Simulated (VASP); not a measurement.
Crystal: Nb2N.

```
Nb N
1.0
     3.15742    0.00000    0.00000
    -1.57871    2.73441    0.00000
     0.00000    0.00000    4.85669
Nb N
2 1
Direct
  0.33333 0.66667 0.74758
  0.66667 0.33333 0.25242
  0.00000 0.00000 0.50000
```

The cell comes from a database or a generator and needn't be the stable form of this composition.

```yaml
Program: VASP 6.6.1
Task: relaxation of cell and atoms
Functional: RPBE
Dispersion: D3(BJ)
Potentials_or_basis: VASP PAW PBE potentials, release 64 (Nb_sv, N)
Cutoff: 600 eV
k_mesh: 10 × 10 × 6
Occupations: fermi-dirac, width 0.05 eV
Spin: no spin polarisation
```

At the start: pressure -42.2 GPa; volume 13.98 Å³/atom.

Question: How do energy, volume and symmetry change on relaxing?

Answer: Over 13 steps the energy falls by 322.2 meV/atom and the volume is 11.84 Å³/atom (-15.3 %); space group P-3m1 (No. 164, to 0.05 Å).

The path:
```
step  energy change (eV)  largest force (eV/Å)  pressure (GPa)  volume (Å³)
   1              0.0000                0.2431          -42.17        41.93
   2              9.1914               13.4950          349.36        23.33
   3             -0.8710                0.9197          -11.60        37.07
   4             -0.9092                1.1802           -4.40        36.30
   5             -0.9146                1.3315           -0.14        35.88
   6             -0.9517                0.5814            1.22        35.32
   7             -0.9613                0.0082            0.51        35.51
   8             -0.9658                0.0423           -1.01        35.64
   9             -0.9659                0.0476           -1.20        35.66
  10             -0.9653                0.0987            1.98        35.34
  11             -0.9666                0.0701            0.14        35.52
  12             -0.9667                0.0221            0.04        35.51
  13             -0.9667                0.0000            0.06        35.51
```

Final structure:
```
CELL_PARAMETERS angstrom
2.96249 0.00000 0.00000
-1.48124 2.56559 0.00000
0.00000 0.00000 4.67222
ATOMIC_POSITIONS crystal
Nb 0.33333 0.66667 0.75636
Nb 0.66667 0.33333 0.24364
N 0.00000 0.00000 0.50000
```

Caveat: the volume moved by over 15 % at a fixed basis, so the end points are rough; the PAW data sets were made with another functional, which shifts forces and pressure a little; pairwise dispersion overbinds metals, which lowers pressure and volume.

The RPBE+D3(BJ) cell relaxation behind this (3 atoms in its input) took 16 min on one MPI rank of Intel Xeon Platinum 8488C (Sapphire Rapids). Launch command: `mpirun -np 1 vasp_std > vasp.out`. The host was shared with other jobs, which can slow a run.
